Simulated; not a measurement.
Set up this calculation, as the native input.

| Property | Result |
| --- | --- |
| Task | band structure |
| Functional | PBE |
| Potentials or basis | JTH PAW |
| Cutoff | 1380 eV (not typed: the program's choice for these potentials) |
| k mesh | 10 × 10 × 5 |
| Occupations | fermi-dirac, width 0.05 eV |
| Spin | no spin polarisation |
| Path | [["X", "G", "Y"], ["L", "G", "Z"], ["N", "G", "M"], ["R", "G"]] |
| Points for each segment of the path | 14 |

CuO:

```
CELL_PARAMETERS angstrom
2.30558 -1.72961 0.07281
2.31576 1.74354 0.04815
-0.70809 -0.03897 5.12907
ATOMIC_POSITIONS crystal
Cu 0.01425 0.47965 0.06043
Cu 0.47088 0.15407 0.47412
O 0.56927 0.29603 0.26394
O 0.44560 0.57025 0.70150
```

The input as run:

input.yaml

```yaml
crystal:
  lattice:
    - [2.30557528, -1.72961264, 0.07280659]
    - [2.31575566, 1.7435441, 0.04814864]
    - [-0.70809278, -0.03896755, 5.12906913]
  atoms:
    - { symbol: Cu, position: [0.01425322, 0.47964541, 0.06043223] }
    - { symbol: Cu, position: [0.47087971, 0.15406821, 0.47412017] }
    - { symbol: O, position: [0.56926815, 0.29603286, 0.26394272] }
    - { symbol: O, position: [0.44559892, 0.57025351, 0.70150487] }
hamiltonian:
  xc: pbe
  pseudopotentials: { kind: paw, source: jth }
kpoints:
  mp_grid: { grid: [10, 10, 5] }
  band_path:
    path:
      - [[0.0, 0.0, 0.5], [0.0, 0.0, 0.0], [-0.5, 0.0, 0.0]]
      - [[-0.5, 0.0, 0.5], [0.0, 0.0, 0.0], [0.0, -0.5, 0.0]]
      - [[0.0, -0.5, 0.5], [0.0, 0.0, 0.0], [-0.5, -0.5, 0.0]]
      - [[-0.5, -0.5, 0.5], [0.0, 0.0, 0.0]]
    npoints: 14
scf:
  occupations: { method: fermi_dirac, width: 0.05 }
  n_extra_bands: 10
output:
  forces: true
  stress: true
  eigenvalues: true
  fatbands: false
```

Potentials or basis: JTH PAW.

Launch:

```bash
$ dft run input.yaml --threads 2 --pin off --max-ram 5632MiB --backend cpu --events-out ev --progress --plain --runs-dir out
```

It gave:

- Pressure: 97.7 GPa
- Largest force: 41.793 eV/Å
- Band gap on the k mesh: none (metal or under the smearing width)

Caveat: the pressure on the cell as given is tens of GPa; the run has no spin polarisation; semilocal functionals often make such compounds metallic where correlation or magnetic order opens a gap, which also shifts bond lengths; forces of over 1 eV/Å show positions far from the minimum, so gaps and moduli don't describe the material at rest.

Run time: 92 s on 2 threads of Arm Neoverse V2 (shared host), peak memory 1.5 GiB.
